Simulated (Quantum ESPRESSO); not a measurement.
# TlBiSe2 (R-3m) in Quantum ESPRESSO: band structure with PBE

Aim: the band structure of TlBiSe2 with PBE.

Program: Quantum ESPRESSO 7.5. These are calculated values, not measurements. Logs are shortened: lines on timing, memory, paths and dates and some standing lists are left out, and cuts for length are marked.

## Step 1: The crystal as given

It takes space group R-3m (No. 166, trigonal). The conventional cell has a = 4.282 Å, b = 4.282 Å, c = 22.755 Å, α = 90.00°, β = 90.00°, γ = 120.00°. Bi (site symmetry -3m) has 6 Se at 2.97 Å as nearest neighbours. Tl (site symmetry -3m) is surrounded by 6 Se at 3.28 Å. Se (site symmetry 3m) is surrounded by 3 Bi at 2.97 Å and 3 Tl at 3.28 Å.

The cell comes from a database or a generator and needn't be the stable form of this composition.

## Step 2: Band structure, PBE

The input, pw.in:

```
&CONTROL
  calculation = 'scf'
  prefix = 'pwscf'
  outdir = './tmp'
  pseudo_dir = './pseudo'
  tprnfor = .true.
  tstress = .true.
  disk_io = 'low'
/
&SYSTEM
  ibrav = 0
  nat = 4
  ntyp = 3
  ecutwfc = 86
  nbnd = 40
  occupations = 'smearing'
  smearing = 'fd'
  degauss = 0.00367493
/
&ELECTRONS
  conv_thr = 8d-10
  electron_maxstep = 120
  mixing_beta = 0.5
/
ATOMIC_SPECIES
Bi   208.9804 Bi.upf
Tl   204.3800 Tl.upf
Se    78.9710 Se.upf
CELL_PARAMETERS angstrom
   2.1411642013    1.2362017280    7.5849806900
  -2.1411642013    1.2362017280    7.5849806900
   0.0000000000   -2.4724034560    7.5849806900
ATOMIC_POSITIONS angstrom
Bi     0.0000000000    0.0000000000    0.0000000000
Tl     0.0000000000    0.0000000000   11.3774710350
Se     0.0000000000    0.0000000000    5.9435082682
Se     0.0000000000    0.0000000000   16.8114338018
K_POINTS automatic
7 7 7 0 0 0
```

The input, bands.in:

```
&CONTROL
  calculation = 'bands'
  prefix = 'pwscf'
  outdir = './tmp'
  pseudo_dir = './pseudo'
  disk_io = 'low'
  verbosity = 'high'
/
&SYSTEM
  ibrav = 0
  nat = 4
  ntyp = 3
  ecutwfc = 86
  nbnd = 40
  occupations = 'smearing'
  smearing = 'fd'
  degauss = 0.00367493
/
&ELECTRONS
  conv_thr = 1d-08
  electron_maxstep = 120
  mixing_beta = 0.5
  diago_full_acc = .true.
/
ATOMIC_SPECIES
Bi   208.9804 Bi.upf
Tl   204.3800 Tl.upf
Se    78.9710 Se.upf
CELL_PARAMETERS angstrom
   2.1411642013    1.2362017280    7.5849806900
  -2.1411642013    1.2362017280    7.5849806900
   0.0000000000   -2.4724034560    7.5849806900
ATOMIC_POSITIONS angstrom
Bi     0.0000000000    0.0000000000    0.0000000000
Tl     0.0000000000    0.0000000000   11.3774710350
Se     0.0000000000    0.0000000000    5.9435082682
Se     0.0000000000    0.0000000000   16.8114338018
K_POINTS crystal
60
 0.0000000000  0.0000000000  0.0000000000 1
 0.0625000000  0.0000000000  0.0000000000 1
 0.1250000000  0.0000000000  0.0000000000 1
 0.1875000000  0.0000000000  0.0000000000 1
 0.2500000000  0.0000000000  0.0000000000 1
 0.3125000000  0.0000000000  0.0000000000 1
 0.3750000000  0.0000000000  0.0000000000 1
 0.4375000000  0.0000000000  0.0000000000 1
 0.5000000000  0.0000000000  0.0000000000 1
 0.5000000000  0.0368750064 -0.0368750064 1
 0.5000000000  0.0737500128 -0.0737500128 1
 0.5000000000  0.1106250192 -0.1106250192 1
 0.5000000000  0.1475000256 -0.1475000256 1
 0.5000000000  0.1843750321 -0.1843750321 1
 0.8156249679  0.5000000000  0.1843750321 1
 0.7840624711  0.5000000000  0.2159375289 1
 0.7524999744  0.5000000000  0.2475000256 1
 0.7209374776  0.5000000000  0.2790625224 1
 0.6893749808  0.5000000000  0.3106250192 1
 0.6578124840  0.5000000000  0.3421875160 1
 0.6262499872  0.5000000000  0.3737500128 1
 0.5946874904  0.5000000000  0.4053125096 1
 0.5631249936  0.5000000000  0.4368750064 1
 0.5315624968  0.5000000000  0.4684375032 1
 0.5000000000  0.5000000000  0.5000000000 1
 0.3750000000  0.3750000000  0.3750000000 1
 0.2500000000  0.2500000000  0.2500000000 1
 0.1250000000  0.1250000000  0.1250000000 1
 0.0000000000  0.0000000000  0.0000000000 1
 0.0311079560  0.0000000000 -0.0311079560 1
 0.0622159120  0.0000000000 -0.0622159120 1
 0.0933238680  0.0000000000 -0.0933238680 1
 0.1244318240  0.0000000000 -0.1244318240 1
 0.1555397800  0.0000000000 -0.1555397800 1
 0.1866477360  0.0000000000 -0.1866477360 1
 0.2177556920  0.0000000000 -0.2177556920 1
 0.2488636480  0.0000000000 -0.2488636480 1
 0.2799716040  0.0000000000 -0.2799716040 1
 0.3110795600  0.0000000000 -0.3110795600 1
 0.3421875160  0.0000000000 -0.3421875160 1
 0.6578124840  0.3421875160  0.0000000000 1
 0.6183593630  0.3816406370  0.0000000000 1
 0.5789062420  0.4210937580  0.0000000000 1
 0.5394531210  0.4605468790  0.0000000000 1
 0.5000000000  0.5000000000  0.0000000000 1
 0.6578124840  0.6578124840  0.1843750321 1
 0.6420312356  0.6420312356  0.2159375289 1
 0.6262499872  0.6262499872  0.2475000256 1
 0.6104687388  0.6104687388  0.2790625224 1
 0.5946874904  0.5946874904  0.3106250192 1
 0.5789062420  0.5789062420  0.3421875160 1
 0.5631249936  0.5631249936  0.3737500128 1
 0.5473437452  0.5473437452  0.4053125096 1
 0.5315624968  0.5315624968  0.4368750064 1
 0.5157812484  0.5157812484  0.4684375032 1
 0.5000000000  0.5000000000  0.5000000000 1
 0.5000000000  0.0000000000  0.0000000000 1
 0.6052083226  0.1140625053  0.1140625053 1
 0.7104166453  0.2281250107  0.2281250107 1
 0.8156249679  0.3421875160  0.3421875160 1
```

Potentials or basis: PseudoDojo 0.4.1 SR PBE standard.

Command:

```
OMP_NUM_THREADS=1 pw.x -in pw.in > pw.out
OMP_NUM_THREADS=1 pw.x -in bands.in > bands.out
```

pw.out:

```text
This program is part of the open-source Quantum ESPRESSO suite
     for quantum simulation of materials; please cite
[... 9 lines left out ...]
     --------------------
     sticks:   dense  smooth     PW     G-vecs:    dense   smooth      PW
     Sum        3211    3211    939                87601    87601   13875

     Using Slab Decomposition

     bravais-lattice index     =            0
     lattice parameter (alat)  =      15.0758  a.u.
     unit-cell volume          =     812.9085 (a.u.)^3
     number of atoms/cell      =            4
     number of atomic types    =            3
     number of electrons       =        60.00
     number of Kohn-Sham states=           40
     kinetic-energy cutoff     =      86.0000  Ry
     charge density cutoff     =     344.0000  Ry
     scf convergence threshold =      8.0E-10
     mixing beta               =       0.5000
     number of iterations used =            8  plain     mixing
     Exchange-correlation= PBE
                           (   1   4   3   4   0   0   0)

     celldm(1)=  15.075788  celldm(2)=   0.000000  celldm(3)=   0.000000
     celldm(4)=   0.000000  celldm(5)=   0.000000  celldm(6)=   0.000000

     crystal axes: (cart. coord. in units of alat)
               a(1) = (   0.268392   0.154956   0.950765 )
               a(2) = (  -0.268392   0.154956   0.950765 )
               a(3) = (   0.000000  -0.309912   0.950765 )

     reciprocal axes: (cart. coord. in units 2 pi/alat)
               b(1) = (  1.862950  1.075575  0.350595 )
               b(2) = ( -1.862950  1.075575  0.350595 )
               b(3) = (  0.000000 -2.151149  0.350595 )

     PseudoPot. # 1 for Bi read from file:
     Bi.upf
     Pseudo is Norm-conserving + core correction, Zval = 15.0
     Generated using ONCVPSP code by D. R. Hamann
     Using radial grid of 1490 points,  6 beta functions with:
                l(1) =   0
                l(2) =   0
                l(3) =   1
                l(4) =   1
                l(5) =   2
                l(6) =   2

     PseudoPot. # 2 for Tl read from file:
     Tl.upf
     Pseudo is Norm-conserving + core correction, Zval = 13.0
     Generated using ONCVPSP code by D. R. Hamann
     Using radial grid of 2032 points,  6 beta functions with:
                l(1) =   0
                l(2) =   0
                l(3) =   1
                l(4) =   1
                l(5) =   2
                l(6) =   2

     PseudoPot. # 3 for Se read from file:
     Se.upf
     Pseudo is Norm-conserving + core correction, Zval = 16.0
     Generated using ONCVPSP code by D. R. Hamann
     Using radial grid of 1214 points,  6 beta functions with:
                l(1) =   0
                l(2) =   0
                l(3) =   1
                l(4) =   1
                l(5) =   2
                l(6) =   2

     atomic species   valence    mass     pseudopotential
     Bi               15.00   208.98040     Bi( 1.00)
     Tl               13.00   204.38000     Tl( 1.00)
     Se               16.00    78.97100     Se( 1.00)

     12 Sym. Ops., with inversion, found

   Cartesian axes

     site n.     atom                  positions (alat units)
         1        Bi     tau(   1) = (   0.0000000   0.0000000   0.0000000  )
         2        Tl     tau(   2) = (   0.0000000   0.0000000   1.4261479  )
         3        Se     tau(   3) = (   0.0000000   0.0000000   0.7450093  )
         4        Se     tau(   4) = (   0.0000000   0.0000000   2.1072866  )

     number of k points=    44  Fermi-Dirac smearing, width (Ry)=  0.0037
                       cart. coord. in units 2pi/alat
        k(    1) = (   0.0000000   0.0000000   0.0000000), wk =   0.0058309
        k(    2) = (   0.0000000  -0.3073070   0.0500850), wk =   0.0349854
        k(    3) = (   0.0000000  -0.6146141   0.1001699), wk =   0.0349854
        k(    4) = (   0.0000000  -0.9219211   0.1502549), wk =   0.0349854
        k(    5) = (  -0.2661357  -0.1536535   0.1001699), wk =   0.0349854
        k(    6) = (  -0.2661357  -0.4609606   0.1502549), wk =   0.0699708
[... 36 lines left out ...]
        k(   43) = (   0.0000000  -0.0000000   0.4507647), wk =   0.0116618
        k(   44) = (   0.0000000   1.8438423   0.1502549), wk =   0.0349854

     Dense  grid:    87601 G-vectors     FFT dimensions: (  90,  90,  90)

     Initial potential from superposition of free atoms

     starting charge      59.9940, renormalised to      60.0000
     Starting wfcs are   36 randomized atomic wfcs +    4 random wfcs

     Self-consistent Calculation

     iteration #  1     ecut=    86.00 Ry     beta= 0.50
     Davidson diagonalization with overlap
     ethr =  1.00E-02,  avg # of iterations =  4.8

     Threshold (ethr) on eigenvalues was too large:
     Diagonalizing with lowered threshold

     Davidson diagonalization with overlap
     ethr =  2.96E-04,  avg # of iterations =  4.1

     total energy              =    -770.74083687 Ry
     estimated scf accuracy    <       0.17176056 Ry
[... 57 lines left out ...]
     iteration # 10     ecut=    86.00 Ry     beta= 0.50
     Davidson diagonalization with overlap
     ethr =  1.81E-11,  avg # of iterations =  2.0

     End of self-consistent calculation

          k = 0.0000 0.0000 0.0000 ( 10885 PWs)   bands (ev):

   -38.6153 -38.6153 -38.6153 -38.6153 -38.6128 -38.6128 -38.6127 -38.6127
   -38.6110 -38.6110 -14.4693 -14.4652 -14.4652 -14.4570 -14.4570  -5.3177
    -3.8302  -2.2590  -2.2590  -2.2180  -2.1871  -2.1871  -0.7411   3.0628
     6.6299   6.6657   6.6657   7.2918   7.2918   8.5886   8.7939  10.2559
    10.2559  13.6513  14.1806  14.1806  15.0482  15.4412  15.4412  16.7055
[... 139 lines left out ...]
   -38.6153 -38.6153 -38.6153 -38.6152 -38.6128 -38.6128 -38.6127 -38.6127
   -38.6110 -38.6110 -14.4740 -14.4644 -14.4594 -14.4589 -14.4529  -4.7001
    -3.6925  -2.2790  -2.2131  -2.2036  -2.1920  -2.1851  -1.1724   2.9657
     4.6149   5.7801   6.0430   7.1491   7.3065   7.5625  10.2227  10.8550
    11.0980  12.8325  13.4895  13.6438  13.9078  16.6704  16.7705  17.0621

          k = 0.0000 1.2292-0.0501 ( 10953 PWs)   bands (ev):

   -38.6153 -38.6153 -38.6152 -38.6152 -38.6128 -38.6128 -38.6127 -38.6127
   -38.6110 -38.6110 -14.4795 -14.4660 -14.4602 -14.4550 -14.4467  -4.1327
    -3.6801  -2.2818  -2.2079  -2.1939  -2.1739  -2.1705  -1.7097   2.9747
     4.5351   5.4609   5.9082   6.1112   6.9928   7.1291  10.4791  11.3910
    11.8406  12.5357  13.2502  13.4430  13.8241  15.7673  17.6334  18.3417
[... 83 lines left out ...]
   -38.6153 -38.6153 -38.6152 -38.6152 -38.6128 -38.6128 -38.6128 -38.6127
   -38.6110 -38.6110 -14.4721 -14.4661 -14.4593 -14.4579 -14.4511  -3.8438
    -3.6488  -2.3123  -2.2228  -2.1995  -2.1634  -2.1097  -1.9797   3.1535
     4.2867   4.7763   4.9482   6.6367   7.5918   7.7246  10.1127  10.6887
    11.4726  12.7034  13.1604  14.1012  15.3682  15.6507  17.0946  17.8264

          k = 1.0645 0.6146-0.2504 ( 10951 PWs)   bands (ev):

   -38.6153 -38.6153 -38.6152 -38.6152 -38.6128 -38.6128 -38.6127 -38.6127
   -38.6110 -38.6110 -14.4795 -14.4660 -14.4602 -14.4550 -14.4467  -4.1143
    -3.6993  -2.3088  -2.2075  -2.2020  -2.1744  -2.1739  -1.6642   3.0941
     4.2079   5.3569   5.3999   6.7973   7.2664   8.1249   9.3208  10.7619
    10.7711  12.8468  13.5491  14.1111  14.3036  16.8896  17.8257  18.3979

          k = 1.0645 0.3073-0.2003 ( 10962 PWs)   bands (ev):

   -38.6153 -38.6153 -38.6152 -38.6152 -38.6128 -38.6128 -38.6127 -38.6127
   -38.6110 -38.6110 -14.4772 -14.4644 -14.4624 -14.4549 -14.4480  -3.8339
    -3.7773  -2.2922  -2.2151  -2.1805  -2.1740  -2.1523  -1.8819   3.1381
     3.9738   5.1723   5.6012   6.6060   6.9887   7.7863   9.8460  10.7434
    11.6015  12.5582  13.2196  14.1242  14.3770  16.8067  17.3991  17.9254

          k = 0.7984 0.4610-0.1503 ( 10969 PWs)   bands (ev):

   -38.6153 -38.6153 -38.6152 -38.6152 -38.6128 -38.6128 -38.6127 -38.6127
   -38.6110 -38.6110 -14.4795 -14.4660 -14.4602 -14.4550 -14.4467  -4.0815
    -3.7686  -2.2733  -2.2077  -2.1775  -2.1739  -2.1096  -1.7386   3.1604
     3.8372   5.4010   5.7280   6.9707   7.1382   7.8884   9.5404  10.6339
    11.0619  12.8440  13.6217  13.7158  14.3157  15.9567  17.6901  18.7791
[... 51 lines left out ...]
   -38.6153 -38.6153 -38.6152 -38.6152 -38.6128 -38.6128 -38.6127 -38.6127
   -38.6110 -38.6110 -14.4748 -14.4640 -14.4615 -14.4583 -14.4493  -4.3115
    -3.6368  -2.2942  -2.2086  -2.2029  -2.1924  -2.1652  -1.5464   2.8935
     4.8148   5.4644   5.7508   6.4505   6.5644   7.6041  10.4780  11.4454
    12.0122  12.2184  12.8610  13.4938  14.1089  15.7188  17.8345  18.6984

          k = 1.3307 0.7683-0.2003 ( 10933 PWs)   bands (ev):

   -38.6153 -38.6153 -38.6153 -38.6152 -38.6128 -38.6128 -38.6127 -38.6127
   -38.6110 -38.6110 -14.4740 -14.4644 -14.4594 -14.4589 -14.4529  -4.6785
    -3.7286  -2.2919  -2.2130  -2.2090  -2.1919  -2.1859  -1.1283   2.8854
     5.1283   5.6522   5.6947   6.7470   7.3472   8.1597   9.6544  10.7951
    11.9266  12.2534  13.1605  13.8455  13.9729  15.9946  16.7839  18.1869
[... 11 lines left out ...]
   -38.6153 -38.6153 -38.6153 -38.6153 -38.6128 -38.6128 -38.6127 -38.6127
   -38.6110 -38.6110 -14.4686 -14.4657 -14.4619 -14.4589 -14.4572  -5.1069
    -3.8991  -2.2706  -2.2438  -2.2078  -2.1984  -2.1898  -0.6361   2.7915
     5.6670   6.2630   6.3849   7.3707   7.7557   8.2481   9.7780  10.2659
    10.6188  12.8192  13.1542  13.6099  14.5922  15.8393  16.0182  17.1904

     the Fermi energy is     8.6943 ev

!    total energy              =    -770.79329013 Ry
     estimated scf accuracy    <          9.2E-11 Ry
     smearing contrib. (-TS)   =      -0.00001752 Ry
     internal energy E=F+TS    =    -770.79327261 Ry

     The total energy is F=E-TS. E is the sum of the following terms:
     one-electron contribution =    -376.71745546 Ry
     hartree contribution      =     213.00892819 Ry
     xc contribution           =    -178.51735693 Ry
     ewald contribution        =    -428.56738842 Ry

     convergence has been achieved in  10 iterations

     Forces acting on atoms (cartesian axes, Ry/au):

     atom    1 type  1   force =    -0.00000000   -0.00000000   -0.00000000
     atom    2 type  2   force =    -0.00000000   -0.00000000   -0.00000000
     atom    3 type  3   force =     0.00000000    0.00000000   -0.00433210
     atom    4 type  3   force =    -0.00000000   -0.00000000    0.00433210

     Total force =     0.006127     Total SCF correction =     0.000056

     Computing stress (Cartesian axis) and pressure

          total   stress  (Ry/bohr**3)                   (kbar)     P=       10.38
   0.00007274  -0.00000000  -0.00000000           10.70       -0.00       -0.00
   0.00000000   0.00007274  -0.00000000            0.00       10.70       -0.00
   0.00000000  -0.00000000   0.00006629            0.00       -0.00        9.75

=------------------------------------------------------------------------------=
   JOB DONE.
=------------------------------------------------------------------------------=
```

It took 24 min on 1 thread of Arm Neoverse V2, shared host; peak memory 0.51 GiB.

What came out:

| Quantity | Value |
| --- | --- |
| Free energy | -10487.1770 eV |
| Pressure | 1.0 GPa |
| Largest force | 0.111 eV/Å |
| Band gap on the k mesh | 0.21 eV, direct |
| Band gap along the path | 0.21 eV, direct |

Forces in eV/Å, atoms in the order of the input:
```
Bi   0.000  0.000  0.000
Tl   0.000  0.000  0.000
Se   0.000  0.000 -0.111
Se   0.000  0.000  0.111
```

Levels at the corners of the path, in eV from the valence-band top:
| point | band 28 | band 29 | band 30 | band 31 | band 32 | band 33 |
| --- | --- | --- | --- | --- | --- | --- |
| Γ | -1.30 | -1.30 | 0.00 | 0.21 | 1.67 | 1.67 |
| L | -2.22 | -1.98 | -1.69 | 2.36 | 2.94 | 3.10 |
| B1 | -2.14 | -1.46 | -1.20 | 2.16 | 2.24 | 3.41 |
| B | -2.14 | -1.46 | -1.20 | 2.16 | 2.24 | 3.41 |
| Z | -1.39 | -1.39 | -0.70 | 1.27 | 1.93 | 1.93 |
| Γ | -1.30 | -1.30 | 0.00 | 0.21 | 1.67 | 1.67 |
| X | -2.11 | -1.61 | -0.85 | 1.59 | 2.73 | 3.16 |
| Q | -2.11 | -1.61 | -0.85 | 1.59 | 2.73 | 3.16 |
| F | -1.41 | -1.32 | -0.26 | 0.44 | 1.63 | 2.13 |
| P1 | -1.87 | -1.40 | -0.68 | 0.89 | 2.24 | 2.30 |
| Z | -1.39 | -1.39 | -0.70 | 1.27 | 1.93 | 1.93 |
| L | -2.22 | -1.98 | -1.69 | 2.36 | 2.94 | 3.10 |
| P | -1.87 | -1.40 | -0.68 | 0.89 | 2.24 | 2.30 |

Caveat: spin-orbit coupling is left out, which as a rule narrows the gap of such compounds by several tenths of an eV.
